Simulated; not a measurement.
**Debugging a calculation of Zn₃CdS₄**

Someone meant to compute Zn₃CdS₄ with PBE, plane waves and PAW and wrote this input.

```yaml
crystal:
  lattice:
    - [5.51101202, 0.0, 0.0]
    - [0.0, 5.51101202, 0.0]
    - [0.0, 0.0, 5.51101202]
  atoms:
    - { symbol: Zn, position: [0.0, 0.5, 0.5] }
    - { symbol: Zn, position: [0.5, 0.0, 0.5] }
    - { symbol: Zn, position: [0.5, 0.5, 0.0] }
    - { symbol: Cd, position: [0.0, 0.0, 0.0] }
    - { symbol: S, position: [0.26268019, 0.26268019, 0.26268019] }
    - { symbol: S, position: [0.73731981, 0.73731981, 0.26268019] }
    - { symbol: S, position: [0.26268019, 0.73731981, 0.73731981] }
    - { symbol: S, position: [0.73731981, 0.26268019, 0.73731981] }
basis:
  ecutwfc: 110
kpoints:
  mp_grid: { grid: [6, 6, 6] }
hamiltonian:
  xc: pbe
scf:
  occupations: { method: gaussian, width: 0.02 }
  max_iter: 81
output:
  forces: true
  stress: true
  eigenvalues: true
```

Command:

```bash
dft run input.yaml --threads 2 --pin off --max-ram 4096MiB --backend cpu --events-out ev --progress --plain --runs-dir out
```

Output, shortened (HF is the Harris–Foulkes energy, dr2 the density residual in eV):

```text
Warning: basis.ecutwfc = 110 eV is below the records' recommended 420 eV, and the density's cutoff is lower with it unless basis.ecutrho_ratio is high enough to keep the records' density cutoff: compare with a run at a higher cutoff
Pseudopotential: Zn, paw, valence charge 12, recommended cutoff 420 eV (normal)
Pseudopotential: Cd, paw, valence charge 20, recommended cutoff 420 eV (normal)
Pseudopotential: S, paw, valence charge 6, recommended cutoff 420 eV (normal)
Crystal: 8 atoms, lattice volume = 167.376 Å³
Basis set: ecut = 110 eV, 461 PW (Γ), exchange–correlation on 40×40×40 points (8 copies of the dense FFT grid, shifted against one another)
Bands: 48, of which v1, the nominal top of the filled ones, is band 40 counted from 1 (39 counted from 0)
Symmetry: 24 space group operations
Space group: P-43m (ITA 215), of the structure as read, at distance tolerance 5.5e-5 Å
k-points: 20 of 216 (time reversal used)
Initial density: superposition of atomic densities, corrected by the library's trained network
SCF iter   1: HF=-21462.559852 eV  Δρ=6.76e-1  dr2=5.07e2
SCF iter   2: HF=-21205.796527 eV  Δρ=2.14e-1  dr2=5.79e1
SCF iter   3: HF=-21183.165356 eV  Δρ=4.98e-2  dr2=1.79e0
automatic band count: iteration 3 solves 47 bands in place of 48: the levels show a gap, and the empty bands left out lie too high to hold charge; the band table lists the bands solved (type scf.n_extra_bands for more)
SCF iter   4: HF=-21183.997144 eV  Δρ=1.71e-2  dr2=2.11e-1
   ...
automatic band count: iteration 5 solves 46 bands in place of 47: the levels show a gap, and the empty bands left out lie too high to hold charge; the band table lists the bands solved (type scf.n_extra_bands for more)
SCF iter  11: HF=-21184.287340 eV  Δρ=2.96e-5  dr2=1.11e-6
SCF iter  12: HF=-21184.287340 eV  Δρ=9.41e-6  dr2=1.14e-7
SCF iter  13: F=-21184.287340 eV  HF=-21184.287340 eV  Δρ=1.09e-6  dr2=1.55e-9
SCF 1 converged in 13 iterations: F = -21184.287340 eV  dr2 = 1.55e-9
SCF converged after 13 iterations
Free energy (F): -21184.287340 eV
E sigma→0 (E₀):  -21184.287268 eV
Entropy (-TS):   -0.000143 eV (-0.018 meV/atom)
Fermi energy:    6.169402 eV
--- Forces (eV/Å), atoms counted from 1 ---
  atom   1  Zn    -0.00000000     0.00000000     0.00000000
  atom   2  Zn    -0.00000000     0.00000000    -0.00000000
  atom   3  Zn    -0.00000000    -0.00000000     0.00000000
  atom   4  Cd    -0.00000000    -0.00000000    -0.00000000
  atom   5  S      1.30685706     1.30685706     1.30685706
  atom   6  S     -1.30685706    -1.30685706     1.30685706
  atom   7  S      1.30685706    -1.30685706    -1.30685706
  atom   8  S     -1.30685706     1.30685706    -1.30685706
--- Stress (GPa, compression-positive) ---
      -35.153672       0.000000       0.000000
        0.000000     -35.153672       0.000000
        0.000000      -0.000000     -35.153672
  P = ⅓ Tr σ = -35.1537 GPa (-351.537 kbar)
```

Question: The run finished without an error. What is wrong all the same?

Answer: The fault is a cutoff far under the potentials' need. The plane waves can't represent the pseudo-wavefunctions. The cure is the recommended cutoff.

Fix (which also takes the iteration limit of the reference run):

```diff
 basis:
-  ecutwfc: 110
+  ecutwfc: 420
 scf:
-  max_iter: 81
```

With the mended input the run converges and gives a largest force of 0.035 eV/Å, a gap on the mesh of 1.78 eV. The faulty run's energy lay 80.20 eV per atom higher.

Time of the mended run: 20 s on 2 threads of Arm Neoverse N1 (shared host), peak memory 0.46 GiB.